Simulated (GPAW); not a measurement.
# ErAs (Fm-3m) in GPAW: equation of state

How stiff is ErAs in PBE, and what volume does it want? The cell is scaled to several volumes.

Everything below comes from runs of GPAW 26.7.0. Logs are shortened: lines on timing, memory, paths and dates and some standing lists are left out, and cuts for length are marked. The log counts tension as positive stress, the text compression.

**1. The structure**

Symmetry: Fm-3m, No. 225, cubic system. The conventional cell has a = 5.732 Å, b = 5.732 Å, c = 5.732 Å, α = 90.00°, β = 90.00°, γ = 90.00°. Er (site symmetry m-3m) has 6 As at 2.87 Å as nearest neighbours. Around As (site symmetry m-3m) lie 6 Er at 2.87 Å.

**2. Equation of state, PBE, collinear spin, ferromagnetic start**

The input, run.py:

```python
from ase.eos import EquationOfState
from ase.io import Trajectory, read
from ase.units import GPa
from gpaw import GPAW, PW

atoms = read('ErAs.xyz')
atoms.set_initial_magnetic_moments([3.0, 0.0])

traj = Trajectory('eos.traj', 'w')
volumes, energies = [], []
for x in [0.94, 0.96, 0.98, 1.0, 1.02, 1.04, 1.06]:
    a = atoms.copy()
    a.set_cell(atoms.cell * x**(1 / 3), scale_atoms=True)
    calc = GPAW(mode=PW(800),
                xc='PBE',
                kpts={'size': (8, 8, 8), 'gamma': True},
                occupations={'name': 'fermi-dirac', 'width': 0.05},
                nbands=27,
                convergence={'density': 1e-05, 'energy': 1e-05},
                maxiter=150,
                txt=f'eos-{x:.2f}.txt')
    a.calc = calc
    energies.append(a.get_potential_energy(force_consistent=True))
    volumes.append(a.get_volume())
    p = -a.get_stress()[:3].mean() / GPa
    calc.write(f'eos-{x:.2f}.gpw')
    traj.write(a)
    print(f'{x:.2f} {volumes[-1]:10.4f} A^3 {energies[-1]:14.6f} eV {p:9.3f} GPa', flush=True)

v0, e0, B = EquationOfState(volumes, energies, eos='birchmurnaghan').fit()
print(f'V0 = {v0:.4f} A^3, E0 = {e0:.6f} eV, B0 = {B / GPa:.2f} GPa')
```

The input, ErAs.xyz:

```xyz
2
Lattice="0.0000000000 2.8660000000 2.8660000000 2.8660000000 0.0000000000 2.8660000000 2.8660000000 2.8660000000 0.0000000000" Properties=species:S:1:pos:R:3 pbc="T T T"
Er     0.0000000000      0.0000000000      0.0000000000
As     2.8660000000      2.8660000000      2.8660000000
```

Potentials or basis: GPAW PAW data sets (gpaw-data 1.2.1), pw.

The run is started by

```sh
$ OMP_NUM_THREADS=1 python run.py
```

What it wrote:

```text
__  _  _
 | _ |_)|_||  |
 |__||  | ||/\| - 26.7.0

Input parameters:
  mode=PW(ecut=800.0),
  convergence={'density': 1e-05, 'energy': 1e-05},
  kpts=MonkhorstPack(size=(8, 8, 8), gamma=True),
  maxiter=150,
  nbands=27,
  occupations=Occupations(name='fermi-dirac', width=0.05),
  xc=XC(name='PBE')

Diagonalizing LCAO Hamiltonian
Converting LCAO to pw mode

                As

       Er

Atoms  # Å, Bohr magnetons
|   | symbol |        x |        y |        z |    initial magnetic moments |
|---|--------|----------|----------|----------|-----------------------------|
| 0 |     Er | 0.000000 | 0.000000 | 0.000000 | ( 0.0000,  0.0000,  3.0000) |
| 1 |     As | 2.807494 | 2.807494 | 2.807494 | ( 0.0000,  0.0000,  0.0000) |

Unit cell  # Å
| periodic |        x |        y |        z |  lengths |    angles |
|----------|----------|----------|----------|----------|-----------|
|      yes | 0.000000 | 2.807494 | 2.807494 | 3.970396 | 60.000000 |
|      yes | 2.807494 | 0.000000 | 2.807494 | 3.970396 | 60.000000 |
|      yes | 2.807494 | 2.807494 | 0.000000 | 3.970396 | 60.000000 |

Number of symmetries: 48
Symmetry operations  # r_c * U_cc + t_c -> r_c
|    | kind |            matrix            |
|----|------|------------------------------|
|  0 |  σ   |  1, 0, 0,  1, 0,-1,  1,-1, 0 |
|  1 |  C2  |  1, 0, 0,  1,-1, 0,  1, 0,-1 |
|  2 |  E   |  1, 0, 0,  0, 1, 0,  0, 0, 1 |
|  3 |  σ   |  1, 0, 0,  0, 0, 1,  0, 1, 0 |
|  4 |  C4  |  1, 0,-1,  1, 0, 0,  1,-1, 0 |
|  5 |  S6  |  1, 0,-1,  1,-1, 0,  1, 0, 0 |
|  6 |  σ   |  1, 0,-1,  0, 1,-1,  0, 0,-1 |
|  7 |  C3  |  1, 0,-1,  0, 0,-1,  0, 1,-1 |
|  8 |  S6  |  1,-1, 0,  1, 0, 0,  1, 0,-1 |
|  9 |  C4  |  1,-1, 0,  1, 0,-1,  1, 0, 0 |
| 10 |  C3  |  1,-1, 0,  0,-1, 1,  0,-1, 0 |
| 11 |  σ   |  1,-1, 0,  0,-1, 0,  0,-1, 1 |
| 12 |  σ   |  0, 1, 0,  1, 0, 0,  0, 0, 1 |
| 13 |  C4  |  0, 1, 0,  0, 1,-1, -1, 1, 0 |
| 14 |  C3  |  0, 1, 0,  0, 0, 1,  1, 0, 0 |
| 15 |  S6  |  0, 1, 0, -1, 1, 0,  0, 1,-1 |
| 16 |  C2  |  0, 1,-1,  1, 0,-1,  0, 0,-1 |
| 17 |  σ   |  0, 1,-1,  0, 1, 0, -1, 1, 0 |
| 18 |  S4  |  0, 1,-1,  0, 0,-1,  1, 0,-1 |
| 19 |  C4  |  0, 1,-1, -1, 1, 0,  0, 1, 0 |
| 20 |  C3  |  0, 0, 1,  1, 0, 0,  0, 1, 0 |
| 21 |  σ   |  0, 0, 1,  0, 1, 0,  1, 0, 0 |
| 22 |  S6  |  0, 0, 1,  0,-1, 1, -1, 0, 1 |
| 23 |  C4  |  0, 0, 1, -1, 0, 1,  0,-1, 1 |
| 24 |  S4  |  0, 0,-1,  1, 0,-1,  0, 1,-1 |
| 25 |  C3  |  0, 0,-1,  0, 1,-1,  1, 0,-1 |
| 26 |  C2  |  0, 0,-1,  0,-1, 0, -1, 0, 0 |
| 27 |  S6  |  0, 0,-1, -1, 0, 0,  0,-1, 0 |
| 28 |  S4  |  0,-1, 1,  1,-1, 0,  0,-1, 0 |
| 29 |  C4  |  0,-1, 1,  0, 0, 1, -1, 0, 1 |
| 30 |  C2  |  0,-1, 1,  0,-1, 0,  1,-1, 0 |
| 31 |  σ   |  0,-1, 1, -1, 0, 1,  0, 0, 1 |
| 32 |  C3  |  0,-1, 0,  1,-1, 0,  0,-1, 1 |
| 33 |  S6  |  0,-1, 0,  0, 0,-1, -1, 0, 0 |
| 34 |  S4  |  0,-1, 0,  0,-1, 1,  1,-1, 0 |
| 35 |  C2  |  0,-1, 0, -1, 0, 0,  0, 0,-1 |
| 36 |  C2  | -1, 1, 0,  0, 1, 0,  0, 1,-1 |
| 37 |  S6  | -1, 1, 0,  0, 1,-1,  0, 1, 0 |
| 38 |  S4  | -1, 1, 0, -1, 0, 1, -1, 0, 0 |
[... 94 lines left out ...]
    |------|--------|-------------|----------|
    |   4s |  2.000 |     -14.487 |    1.058 |
    |   4p |  3.000 |      -5.196 |    1.058 |
    |    s |        |      12.725 |    1.058 |
    |    p |        |      22.016 |    1.058 |
    |    d |        |       0.000 |    1.058 |

    Using partial waves for As as LCAO basis

Reference energy: -417599.803307  # eV

eigensolver:
  PPCG
  Converge bands: occupied
  niter=2

density mixing:
  MSR1-Mixer
  Pratt-step length: 0.05
  Maximum mixing coefficient: 0.75
  Old densities: 10
  SVD Regularization: 0.005
  Good broyden scale: 1.0
  Trust region scale: 1.0
  Backstep threshold: 4.0
  History deletion threshold: 6.0
  Fourier metric: weight=20.0, sigma=0.015

occupation numbers:
  Fermi-Dirac:
    width: 0.0500  # eV

poisson solver:
  ecut: 6400.0  # eV

xc functional:
  name: PBE with 2 nearest neighbor stencil

convergence criteria:
- Maximum integral of absolute [dens]ity change: 1e-05 electrons / valence electron
- Maximum [total energy] change in last 3 cyles: 1e-05 eV / valence electron
- Maximum integral of absolute [eigenst]ate change: 4e-08 eV^2 / valence electron
maximum number of iterations: 150

SCF iterations
|iter     | |      energy | eigst |  dens |  magmom |
|---------|-|-------------|-------|-------|---------|
|iter:   1| |  -19.429194 | -0.17 |       |  +2.8282|
|iter:   2| |  -10.041391 | -1.15 | -0.51 |  +2.7036|
|iter:   3| |   -9.799144 | -1.52 | -0.95 |  +2.6310|
|iter:   4| |   -9.554802 | -2.58 | -1.04 |  +2.6512|
|iter:   5| |  -10.292007 | -1.73 | -1.20 |  +2.7350|
|iter:   6| |   -9.544027 | -1.84 | -0.82 |  +2.6433|
|iter:   7| |   -9.511965 | -3.16 | -1.50 |  +2.6712|
|iter:   8| |   -9.515804 | -3.31 | -1.90 |  +2.7206|
|iter:   9| |   -9.511700 | -4.34 | -2.11 |  +2.7097|
|iter:  10| |   -9.511649 | -6.07 | -3.17 |  +2.7113|
|iter:  11| |   -9.511675c| -6.16 | -3.20 |  +2.7160|
|iter:  12| |   -9.511700c| -6.76 | -3.30 |  +2.7168|
|iter:  13| |   -9.511726c| -7.83c| -4.00 |  +2.7165|
|iter:  14| |   -9.511716c| -8.60c| -4.28 |  +2.7165|
|iter:  15| |   -9.511718c| -8.38c| -4.73 |  +2.7163|
|iter:  16| |   -9.511719c| -8.14c| -5.26c|  +2.7162|

Converged in 16 steps
Energy contributions relative to reference atoms: (reference = -417599.803307)

Energy contributions:
  Kinetic:         -48.382775
  Coulomb:          44.342299
  Zero:              1.065858
  External:          0.000000
  Xc:               -6.451074
  Entropy:          -0.172054
  Spinorbit:         0.000000
  ----------------------------
  Free energy:      -9.597746
  Extrapolated:     -9.511719

dipole moment: (-27.988833, -27.988833, -27.988833)  # |e|*Ang

Total magnetic moment: (0.000000, 0.000000, 2.716197)

Local magnetic moments
|        x |        y |        z |
|----------|----------|----------|
| 0.000000 | 0.000000 | 2.592622 |  # Er   0
| 0.000000 | 0.000000 | 0.031879 |  # As   1

Fermi level: 8.257
Eigenvalues  # (at kpt = [0.000, 0.000, 0.000])
| band index |      eig [eV] | occ [0-1] |      eig [eV] | occ [0-1] |
|------------|---------------|-----------|---------------|-----------|
|          0 |       -40.403 |     1.000 |       -39.280 |     1.000 |
|        ... |               |           |               |           |
|          4 |        -2.797 |     1.000 |        -2.710 |     1.000 |
|          5 |         5.961 |     1.000 |         7.731 |     1.000 |
|          6 |         5.961 |     1.000 |         7.731 |     1.000 |
|          7 |         5.961 |     1.000 |         7.731 |     1.000 |
|          8 |         6.237 |     1.000 |         8.128 |     0.929 |
|          9 |         6.240 |     1.000 |         8.256 |     0.506 |
[... 8 lines left out ...]
|         18 |        11.710 |     0.000 |        11.964 |     0.000 |
|         19 |        11.710 |     0.000 |        11.964 |     0.000 |
|        ... |               |           |               |           |
|         26 |        25.177 |     0.000 |        25.415 |     0.000 |

No gap
No difference between direct/indirect transitions

Stress tensor  # eV/Ang^3
|         x |         y |         z |
|-----------|-----------|-----------|
| -0.057111 | -0.000000 |  0.000000 |
| -0.000000 | -0.057111 | -0.000000 |
|  0.000000 | -0.000000 | -0.057111 |

# Writing to eos-0.94.gpw (mode='')
```

Wall time 16 min (1 thread of Arm Neoverse V1, shared host); peak memory 0.6 GiB.

Results:

```yaml
Equilibrium_volume: "24.96 Å³/atom (rough: see the caveat)"
Bulk_modulus: 60 GPa (rough)
```

Energy against volume, from the lowest point:
```csv
volume (Å³/atom),energy (meV/atom)
22.129,73.94
22.600,49.71
23.070,30.83
23.541,16.84
24.012,7.31
24.483,1.81
24.954,0.00
```

Caveat: one-centre terms of the f shell are cut off; the magnetic or orbital state may not be the lowest; the minimum lies near or beyond the end of the volumes run; spin-orbit coupling is left out, which moves the levels of the heavy elements; without U or exact exchange the f levels are misplaced, which can close gaps and shift moments and volumes. The state reached can hang on the start; a lower one may exist.
